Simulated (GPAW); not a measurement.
TaRu:

```
Ta Ru
1.0
     1.65412   -2.34161    0.00000
     1.65412    2.34161    0.00000
     0.00000    0.00000    4.16242
Ta Ru
1 1
Direct
  0.50000 0.50000 0.50000
  0.00000 0.00000 0.00000
```

The cell comes from a database or a generator and needn't be the stable form of this composition.

| Property | Result |
| --- | --- |
| Program | GPAW 26.7.0 |
| Task | relaxation of cell and atoms |
| Functional | PBEsol |
| Dispersion | D4 |
| Potentials or basis | PAW data sets generated in the run's folder for this functional |
| Cutoff | 600 eV |
| Basis | pw |
| k mesh | 7 × 7 × 5 |
| Occupations | fermi-dirac, width 0.05 eV |
| Spin | no spin polarisation |

At the start: pressure -10.5 GPa; volume 16.12 Å³/atom.

Problem. How do energy, volume and symmetry change on relaxing?

Solution. Over 15 steps the energy falls by 202.7 meV/atom and the volume is 15.37 Å³/atom (-4.7 %); space group P4/mmm (No. 123, to 0.05 Å).

The path:
```tsv
step	energy change (eV)	largest force (eV/Å)	pressure (GPa)	volume (Å³)
1	0.0000	0.0000	-10.52	32.24
2	-0.0361	0.0000	-5.26	31.52
3	-0.0484	0.0000	0.44	30.82
4	-0.0495	0.0000	0.39	30.82
5	-0.0564	0.0000	0.36	30.75
6	-0.0577	0.0000	0.03	30.80
7	-0.0637	0.0000	-0.83	30.94
8	-0.0996	0.0000	-4.15	31.49
9	-0.3041	0.0000	-4.82	31.47
10	-0.3699	0.0000	-6.08	31.36
11	-0.3862	0.0000	-1.75	30.86
12	-0.3945	0.0000	2.08	30.51
13	-0.3990	0.0000	1.10	30.59
14	-0.4051	0.0000	0.62	30.67
15	-0.4054	0.0000	0.03	30.74
```

Final structure:
```
Ta Ru
1.0
     2.13776   -2.13735    0.00000
     2.13776    2.13735    0.00000
     0.00000    0.00000    3.36367
Ta Ru
1 1
Direct
  0.50000 0.50000 0.50000
  0.00000 0.00000 0.00000
```

Caveat: the real-space grid changes only in steps as the cell moves; pairwise dispersion overbinds metals, which lowers pressure and volume.

Cost: the PBEsol+D4 cell relaxation behind this (2 atoms in its input) took 3.3 min of wall time on one thread of Intel Xeon 6975P-C (Granite Rapids). The host was shared with other jobs.
